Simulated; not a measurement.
Cl: the effect of target pressure

Cl:

```
Cl
1.0
     3.14500   -2.25000    0.00000
     3.14500    2.25000    0.00000
     0.00000    0.00000    8.21000
Cl
4
Direct
  0.37000 0.63000 0.40000
  0.13000 0.87000 0.90000
  0.63000 0.37000 0.60000
  0.87000 0.13000 0.10000
```

Alike in all runs:

```yaml
Program: an electronic-structure code
Task: relaxation of cell and atoms
Functional: PBEsol
Potentials_or_basis: all-electron LAPW, scalar-relativistic
Basis_error_allowed: 0.002 eV/atom
k_mesh: 7 × 7 × 4
Occupations: fermi-dirac, width 0.05 eV
Spin: no spin polarisation
```

Each run relaxes the cell or the atoms first.

Question: One run gave: relaxed volume 14.84 Å³/atom; gap on the mesh 1.45 eV. Which target pressure did it use?
A. 10 GPa
B. 5 GPa
C. 30 GPa
D. 20 GPa
E. 0 GPa

Answer: C.

| target pressure | relaxed volume (Å³/atom) | gap on the mesh (eV) |
| --- | --- | --- |
| 0 GPa | 26.97 | 2.03 |
| 5 GPa | 20.14 | 1.91 |
| 10 GPa | 18.18 | 1.77 |
| 20 GPa | 16.10 | 1.59 |
| 30 GPa | 14.84 | 1.45 |

Caveats: an odd mesh through Γ misses points on the zone boundary, where band edges often lie; the volume moved by over 15 % (some runs).

Timing: 5 timed runs behind this (PBEsol cell relaxation; inputs of 4 atoms) needed 1.7 to 2.7 min of wall time each (median 2.2 min), on 2 threads of Intel Xeon Platinum 8375C (Ice Lake). The hosts were shared with other jobs. The program was a development build.
